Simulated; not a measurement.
**VF₂: do energies and stresses tell the same story?**

Method: DFT PBE+U, scalar-relativistic, plane waves, PAW.

Settings: cutoff 420 eV, Γ-centred mesh 6×6×8 on the computed 6-atom cell, Gaussian smearing of 0.02 eV; U_eff V 3.25 eV on the d shells (Löwdin-orthogonalised atomic orbitals); collinear spin from starting moments 2.54 2.54 0 0 0 0 μB.

Relaxed cell: P4_2/mnm, a = 4.898 Å, b = 4.898 Å, c = 3.308 Å, α = 90.00°, β = 90.00°, γ = 90.00°, 6 atoms in the primitive cell. Whether it is the stable form of this composition wasn't checked.

Energies at zero smearing and pressures from the stress tensor, at volumes with shape and atoms relaxed:
```tsv
V (Å³/atom)	E − E(first) (meV/atom)	P (GPa)
11.638	0.00	15.10
12.035	-31.29	10.33
12.432	-51.75	6.30
12.828	-63.00	2.89
13.225	-66.46	0.01
13.622	-63.41	-2.43
14.019	-54.78	-4.46
14.548	-36.30	-6.66
```

Q: Check P = −dE/dV between neighbouring volumes, and get the bulk modulus from the pressures alone.

A: With 1 eV/Å³ = 160.2 GPa:
| middle V (Å³/atom) | −ΔE/ΔV (GPa) | mean P (GPa) |
| --- | --- | --- |
| 11.836 | 12.637 | 12.717 |
| 12.233 | 8.260 | 8.317 |
| 12.630 | 4.542 | 4.595 |
| 13.027 | 1.400 | 1.448 |
| 13.423 | -1.233 | -1.210 |
| 13.820 | -3.484 | -3.445 |
| 14.283 | -5.598 | -5.560 |

The two differ by 0.08 GPa at most. The mean of two end pressures misses the average over a step by about ΔV² P″/12, up to 0.07 GPa here; with that taken off 0.01 GPa remains. Around V = 13.225 Å³/atom, the two neighbours give B = −V ΔP/ΔV = 13.225 × 5.32 / 0.794 = 88.6 GPa, against B0 = 87.7 GPa from the Birch–Murnaghan fit of the energies.

The state reached may not be the lowest one. Moments started parallel, and an antiferromagnetic order may lie lower.

Only this magnetic start was tried.

Cost: 9 runs of about 15 core-minutes in all, on Arm Neoverse V2 (shared hosts).